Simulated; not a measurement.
## SiRu under changes of volume

One of the cells (13.049 Å³/atom); the others are scaled copies at fixed shape and fractional positions:

```
CELL_PARAMETERS angstrom
4.70860 0.00000 0.00000
0.00000 4.70860 0.00000
0.00000 0.00000 4.70860
ATOMIC_POSITIONS crystal
Ru 0.12941 0.12941 0.12941
Ru 0.37059 0.87059 0.62941
Ru 0.62941 0.37059 0.87059
Ru 0.87059 0.62941 0.37059
Si 0.83758 0.83758 0.83758
Si 0.66242 0.16242 0.33758
Si 0.33758 0.66242 0.16242
Si 0.16242 0.33758 0.66242
```

The cell comes from a database or a generator and needn't be the stable form of this composition.

- Program: an electronic-structure code
- Functional: PBEsol
- Potentials or basis: all-electron LAPW, scalar-relativistic
- Cutoff: 289 eV (chosen from the basis error)
- Basis error allowed: 0.001 eV/atom
- k mesh: 6 × 6 × 6
- Occupations: fermi-dirac, width 0.05 eV
- Spin: no spin polarisation

| volume (Å³/atom) | energy over the lowest point (meV/atom) | pressure (GPa) | gap on the mesh (eV) | largest force (eV/Å) |
| --- | --- | --- | --- | --- |
| 12.266 | 29.40 | 15.5 | 0.28 | 0.498 |
| 12.527 | 9.69 | 8.9 | 0.28 | 0.335 |
| 12.788 | 0.25 | 2.9 | 0.27 | 0.185 |
| 13.049 | 0.00 | -2.4 | 0.27 | 0.045 |
| 13.310 | ? | ? | ? | ? |
| 13.571 | 23.25 | -11.4 | 0.26 | 0.204 |
| 13.832 | 45.08 | -15.2 | 0.25 | 0.315 |

Task: What does the run at 13.310 Å³/atom give?

Result: Energy over the lowest point 7.96 meV/atom; pressure -7.2 GPa; gap on the mesh 0.26 eV; largest force 0.084 eV/Å.

Worked out: A Birch-Murnaghan fit of order 3 (a polynomial in V^(-2/3)) to the other rows has its minimum at 12.92 Å³/atom with B0 = V·E''(V) = 263 GPa and B' = 4.6 at fixed shape and positions, which overstates the stiffness. It gives 7.96 meV/atom at 13.310 Å³/atom, against the run's 7.96, and -dE/dV = -7.2 GPa, against -7.2. A straight line through the other rows of the gap, of slope -0.245 eV per unit of ln V, gives 0.26 eV, against the run's 0.26.

Energies are extrapolated to zero smearing.

A mesh can miss the band edges. Spin-orbit coupling on Ru is left out.

The runs don't all hold the same shells in valence.

Run times: 7 timed runs behind this (PBEsol single point; inputs of 8 atoms) took 46 to 60 s of wall time each (median 56 s), on 4 threads of Arm Neoverse V2. Launch command: `dft run input.yaml --threads 4 --pin off --max-ram 12288MiB --backend cpu --events-out ev --progress --plain --runs-dir out`. The hosts were shared, and the program was a development build.
